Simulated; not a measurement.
**Run times of several calculations on GaSb with arsenic replacing Sb**

GaSb with arsenic replacing Sb, neutral cell. Cell: 54 atoms, space group F-43m, a = 12.978 Å, b = 12.978 Å, c = 12.978 Å, α = 60.00°, β = 60.00°, γ = 60.00°.

All runs are DFT with the program on 4 threads of Arm Neoverse V2 (aarch64; 8 cores open to the job, memory cap 10.0 GiB, no GPU), a shared host.

Question: Rank the runs by wall time, shortest first.
A. relaxation of the ions, PBE, 420 eV, 2×2×2 k-points, smearing 0.01 eV
B. single point at relaxed positions, r2SCAN, 500 eV, 2×2×2 k-points, smearing 0.01 eV
C. single point, PBE, 420 eV, 2×2×2 k-points, smearing 0.01 eV

Answer: C (94 s, 6.5 GiB), B (2.9 min, 7.6 GiB), A (4.7 min, 7.4 GiB).
